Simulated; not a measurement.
# RbAu: the effect of functional

The system is RbAu.

```xyz
2
Lattice="4.0143 0.0000 0.0000 0.0000 4.0143 0.0000 0.0000 0.0000 4.0143" Properties=species:S:1:pos:R:3 pbc="T T T"
Au    0.0000    0.0000    0.0000
Rb    2.0072    2.0072    2.0072
```

The cell isn't the ideal one: volume scaled by 0.94.

Alike in all runs:

```yaml
Program: an electronic-structure code
Task: single point
Potentials_or_basis: built-in PAW
k_mesh: 7 × 7 × 7
Occupations: fermi-dirac, width 0.05 eV
Spin: no spin polarisation
```

```csv
functional,cutoff,gap on the mesh (eV),pressure (GPa)
LDA,420 eV (not typed: the program's choice for these potentials),?,?
PBEsol,420 eV (not typed: the program's choice for these potentials),1.01,0.1
r2SCAN,500 eV (not typed: the program's choice for these potentials),1.32,1.1
```

**Question.** What does the run with functional LDA give?

**Answer.** gap on the mesh 1.00 eV; pressure -1.6 GPa.

Caveats: odd divisions of the mesh miss points on the zone boundary, where band edges often lie, so the gap on the mesh can be too wide; spin-orbit coupling is left out, which moves the levels of the heavy elements; the PAW data sets come from PBE, with cores solved anew for the run's functional, which leaves a small shift of forces and pressure.

A k mesh can miss the band edges.

Runs at the PBE level aren't shown here.

Wall time of the runs with 2 atoms in the input: PBEsol single point, 1.2 s; r2SCAN single point, 2.1 s; LDA single point, 2.2 s. They ran on 2 threads of Intel Xeon Platinum 8259CL (Skylake/Cascade Lake). Each time covers all that its run computed. The hosts were shared, and the program was a development build.
